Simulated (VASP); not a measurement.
# K2SnF6 (Fm-3m) in VASP: further runs, part 2 of 2

VASP 6.6.1. The steps go on from the part before.

### 3 Single point, LDA

The input, INCAR:

```
SYSTEM = K2SnF6
PREC = Accurate
ENCUT = 520
EDIFF = 1E-6
ISMEAR = 0
SIGMA = 0.01
LREAL = .FALSE.
LASPH = .TRUE.
NELM = 100
ALGO = Normal
ISIF = 2
LWAVE = .FALSE.
LCHARG = .FALSE.
GGA = CA
NBANDS = 47
```

The input, KPOINTS:

```
regular mesh
0
G
  4 4 4
  0 0 0
```

The input, POSCAR:

```
K2SnF6
1.0
    0.0000000000      4.1986230000      4.1986230000
    4.1986230000      0.0000000000      4.1986230000
    4.1986230000      4.1986230000      0.0000000000
K Sn F
2 1 6
Direct
    0.2500000000      0.2500000000      0.2500000000
    0.7500000000      0.7500000000      0.7500000000
    0.0000000000      0.0000000000      0.0000000000
    0.7650350000      0.2349650000      0.2349650000
    0.2349650000      0.7650350000      0.7650350000
    0.2349650000      0.7650350000      0.2349650000
    0.7650350000      0.2349650000      0.7650350000
    0.2349650000      0.2349650000      0.7650350000
    0.7650350000      0.7650350000      0.2349650000
```

Potentials or basis: VASP PAW LDA potentials, release 64 (K_sv, Sn_d, F).

Launch:

```bash
$ cat potpaw_LDA.64/K_sv/POTCAR potpaw_LDA.64/Sn_d/POTCAR potpaw_LDA.64/F/POTCAR > POTCAR
$ mpirun -np 1 vasp_std > vasp.out
```

OUTCAR:

```text
SYSTEM = K2SnF6
   PREC = Accurate
   ENCUT = 520
   EDIFF = 1E-6
   ISMEAR = 0
   LREAL = .FALSE.
   LASPH = .TRUE.
   NELM = 100
   ISIF = 2
   GGA = CA

 ion  position               nearest neighbor table
   1  0.250  0.250  0.250-   3 3.64   3 3.64   3 3.64   3 3.64
   2  0.750  0.750  0.750-   3 3.64   3 3.64   3 3.64   3 3.64
   3  0.000  0.000  0.000-   4 1.97   5 1.97   6 1.97   7 1.97   8 1.97   9 1.97   2 3.64   2 3.64
                             2 3.64   1 3.64   1 3.64   1 3.64   2 3.64   1 3.64
   4  0.765  0.235  0.235-   3 1.97
   5  0.235  0.765  0.765-   3 1.97
   6  0.235  0.765  0.235-   3 1.97
   7  0.765  0.235  0.765-   3 1.97
   8  0.235  0.235  0.765-   3 1.97
   9  0.765  0.765  0.235-   3 1.97

  LATTYP: Found a face centered cubic cell.
 ALAT       =     8.3972460000

  Lattice vectors:

 A1 = (   0.0000000000,   4.1986230000,   4.1986230000)
 A2 = (   4.1986230000,   0.0000000000,   4.1986230000)
 A3 = (   4.1986230000,   4.1986230000,   0.0000000000)

Analysis of symmetry for initial positions (statically):
=====================================================================
 Subroutine PRICEL returns:
 Original cell was already a primitive cell.

 Routine SETGRP: Setting up the symmetry group for a
 face centered cubic supercell.

 Subroutine GETGRP returns: Found 48 space group operations
 (whereof 48 operations were pure point group operations)
 out of a pool of 48 trial point group operations.

The static configuration has the point symmetry O_h .

Analysis of symmetry for dynamics (positions and initial velocities):
=====================================================================
 Subroutine PRICEL returns:
 Original cell was already a primitive cell.

 Routine SETGRP: Setting up the symmetry group for a
 face centered cubic supercell.

 Subroutine GETGRP returns: Found 48 space group operations
 (whereof 48 operations were pure point group operations)
 out of a pool of 48 trial point group operations.

The dynamic configuration has the point symmetry O_h .

 Subroutine INISYM returns: Found 48 space group operations
 (whereof 48 operations are pure point group operations),
 and found     1 'primitive' translations

----------------------------------------------------------------------------------------

                                     Primitive cell

  volume of cell :     148.0303

  direct lattice vectors                    reciprocal lattice vectors
     0.000000000  4.198623000  4.198623000    -0.119086662  0.119086662  0.119086662
     4.198623000  0.000000000  4.198623000     0.119086662 -0.119086662  0.119086662
     4.198623000  4.198623000  0.000000000     0.119086662  0.119086662 -0.119086662

  length of vectors
     5.937749590  5.937749590  5.937749590     0.206264150  0.206264150  0.206264150

  position of ions in fractional coordinates (direct lattice)
     0.250000000  0.250000000  0.250000000
     0.750000000  0.750000000  0.750000000
     0.000000000  0.000000000  0.000000000
[... 48 lines left out ...]
  0.250000  0.000000  0.000000      8.000000
  0.500000  0.000000  0.000000      4.000000
  0.250000  0.250000  0.000000      6.000000
  0.500000  0.250000  0.000000     24.000000
 -0.250000  0.250000  0.000000     12.000000
  0.500000  0.500000  0.000000      3.000000
 -0.250000  0.500000  0.250000      6.000000
   k-points           NKPTS =      8   k-points in BZ     NKDIM =      8   number of bands    NBANDS=     47
   number of dos      NEDOS =    301   number of ions     NIONS =      9
   total plane-waves  NPLWV = 110592
   dimension x,y,z NGX =    48 NGY =   48 NGZ =   48
   dimension x,y,z NGXF=    96 NGYF=   96 NGZF=   96
   ions per type =               2   1   6
   NGX,Y,Z   is equivalent  to a cutoff of  13.44, 13.44, 13.44 a.u.
   NGXF,Y,Z  is equivalent  to a cutoff of  26.88, 26.88, 26.88 a.u.
 SYSTEM =  K2SnF6
   PREC   = accura    normal or accurate (medium, high low for compatibility)
   ISTART =      0    job   : 0-new  1-cont  2-samecut
   ICHARG =      2    charge: 1-file 2-atom 10-const
   ISPIN  =      1    spin polarized calculation?
   LNONCOLLINEAR =      F non collinear calculations
   LSORBIT =      F    spin-orbit coupling
   LASPH  =      T    aspherical Exc in radial PAW
   ENCUT  =  520.0 eV  38.22 Ry    6.18 a.u.  11.04 11.04 11.04*2*pi/ulx,y,z
   NELM   =    100;   NELMIN=  2; NELMDL= -5     # of ELM steps
   EDIFF  = 0.1E-05   stopping-criterion for ELM
   LREAL  =      F    real-space projection
   EDIFFG = 0.1E-04   stopping-criterion for IOM
   NSW    =      0    number of steps for IOM
   IBRION =     -1    ionic relax: 0-MD 1-quasi-New 2-CG
   NFREE  =      0    steps in history (QN), initial steepest desc. (CG)
   ISIF   =      2    stress and relaxation
   ISYM   =      2    0-nonsym 1-usesym 2-fastsym
   POTIM  = 0.5000    time-step for ionic-motion
   TEBEG  =    0.0;   TEEND  =   0.0 temperature during run
   PSTRESS=    0.0 pullay stress
   NELECT =      74.0000    total number of electrons
   NUPDOWN=      -1.0000    fix difference up-down
   EMIN   =  10.00;   EMAX   =-10.00  energy-range for DOS
   EFERMI =   0.00;   METHOD = LEGACY
   ISMEAR =     0;   SIGMA  =   0.01  broadening in eV -4-tet -1-fermi 0-gaus
   EFERMI_NEDOS =   21; number of points for ismear=-14 and -15
   IALGO  =     38    algorithm
   IMIX   =      4    mixing-type and parameters
     AMIX     =   0.40;   BMIX     =  1.00
     AMIX_MAG =   1.60;   BMIX_MAG =  1.00
  volume/ion in A,a.u.               =      16.45       111.00
  Fermi-wavevector in a.u.,A,eV,Ry     =   1.299277  2.455278 22.968288  1.688122
  Thomas-Fermi vector in A             =   2.430551
   LORBIT       =      0    0 simple, 1 ext, 2 COOP (PROOUT), +10 PAW based schemes
   GGA     = CA    functional components
   LHFCALC =     F    Hartree Fock is set to
   AEXX    =    0.0000 exact exchange contribution
   IVDW    =     0    specifies the selected vdW correction
   LEPSILON=     F    determine dielectric tensor
   LRPA    =     F    only Hartree local field effects (RPA)
 non-spin polarized calculation
 Gauss-broadening in eV      SIGMA  =   0.01
  energy-cutoff  :      520.00
  volume of cell :      148.03
 maximum number of plane-waves:      4001
 NGX is ok and might be reduce to    48
   NGX = 23   NGY = 23   NGZ = 23

 number of electron      73.9999971 magnetization

 Free energy of the ion-electron system (eV)
  ---------------------------------------------------
  ext. energy  EPLUGINS =         0.00000000
  ---------------------------------------------------
  free energy    TOTEN  =       -45.06208159 eV

  energy without entropy =      -45.06208159  energy(sigma->0) =      -45.06208159

 E-fermi :  -2.7030     XC(G=0):  -9.4905

 val. band max:       -2.7632283866   @ k =   0.0000   0.0000   0.0000
 cond. band min:       2.6280286628   @ k =   0.0000   0.0000   0.0000
 fundamental gap:      5.3912570495
 Fermi energy:        -2.7029927640

 k-point     1 :       0.0000    0.0000    0.0000
  band No.  band energies     occupation
      1     -27.9348      2.00000
      2     -27.9033      2.00000
      3     -23.0922      2.00000
      4     -23.0922      2.00000
      5     -22.7065      2.00000
      6     -22.0671      2.00000
[... 389 lines left out ...]
     46       9.4519      0.00000
     47       9.4747      0.00000

------------------------ aborting loop because EDIFF is reached ----------------------------------------

  FORCE on cell =-STRESS in cart. coord.  units (eV):
  Direction    XX          YY          ZZ          XY          YZ          ZX
  --------------------------------------------------------------------------------------
  -------------------------------------------------------------------------------------
  Total       -2.0660878     -2.0660878     -2.0660878      0.0000000      0.0000000     -0.0000000
  in kB      -22.3619004    -22.3619004    -22.3619004      0.0000000      0.0000000     -0.0000000
  external PRESSURE =     -22.3619004 kB  Pullay stress =       0.0000000 kB

 VOLUME and BASIS-vectors are now :
 -----------------------------------------------------------------------------
  energy-cutoff  :      520.00
  volume of cell :      148.03
      direct lattice vectors                 reciprocal lattice vectors
     0.000000000  4.198623000  4.198623000    -0.119086662  0.119086662  0.119086662
     4.198623000  0.000000000  4.198623000     0.119086662 -0.119086662  0.119086662
     4.198623000  4.198623000  0.000000000     0.119086662  0.119086662 -0.119086662

 POSITION                                       TOTAL-FORCE (eV/Angst)
 -----------------------------------------------------------------------------------
      2.09931      2.09931      2.09931        -0.000000     -0.000000     -0.000000
      6.29793      6.29793      6.29793         0.000000     -0.000000     -0.000000
      0.00000      0.00000      0.00000        -0.000000     -0.000000     -0.000000
      1.97306      4.19862      4.19862        -0.080514     -0.000000      0.000000
      6.42419      4.19862      4.19862         0.080514     -0.000000      0.000000
      4.19862      1.97306      4.19862         0.000000     -0.080514      0.000000
      4.19862      6.42419      4.19862         0.000000      0.080514      0.000000
      4.19862      4.19862      1.97306         0.000000     -0.000000     -0.080514
      4.19862      4.19862      6.42419         0.000000     -0.000000      0.080514
 -----------------------------------------------------------------------------------
    total drift:                               -0.000000     -0.000000     -0.000000

  FREE ENERGIE OF THE ION-ELECTRON SYSTEM (eV)
  ---------------------------------------------------
  free  energy   TOTEN  =       -45.0620815857 eV

  energy  without entropy=      -45.0620815857  energy(sigma->0) =      -45.06208159
```

It took 32 s on 1 thread of Intel Xeon 6975P-C (Granite Rapids), shared host; peak memory 0.27 GiB.

Results:

```yaml
Free_energy: -45.0621 eV
Pressure: -2.2 GPa
Largest_force: 0.081 eV/Å
Band_gap_on_the_k_mesh: 5.39 eV, direct
```

Forces on the atoms (eV/Å):
```
K    0.000  0.000  0.000
K    0.000  0.000  0.000
Sn   0.000  0.000  0.000
F   -0.081  0.000  0.000
F    0.081  0.000  0.000
F    0.000 -0.081  0.000
F    0.000  0.081  0.000
F    0.000  0.000 -0.081
F    0.000  0.000  0.081
```

Levels at points of the mesh, in eV from the valence-band top:
```
           k point  band 33  band 34  band 35  band 36  band 37  band 38  band 39  band 40  band 41  band 42
(0.00, 0.00, 0.00)    -0.28    -0.28     0.00     0.00     0.00     5.39     9.58     9.70     9.70     9.70
(0.50, 0.00, 0.00)    -0.48    -0.45    -0.14    -0.11    -0.11     6.50     8.90    10.41    10.41    10.65
(0.50, 0.50, 0.00)    -0.56    -0.38    -0.38    -0.29    -0.01     6.76     9.13    10.72    10.72    10.81
```

Caveat: spin-orbit coupling is left out, which moves the levels of the heavy elements.
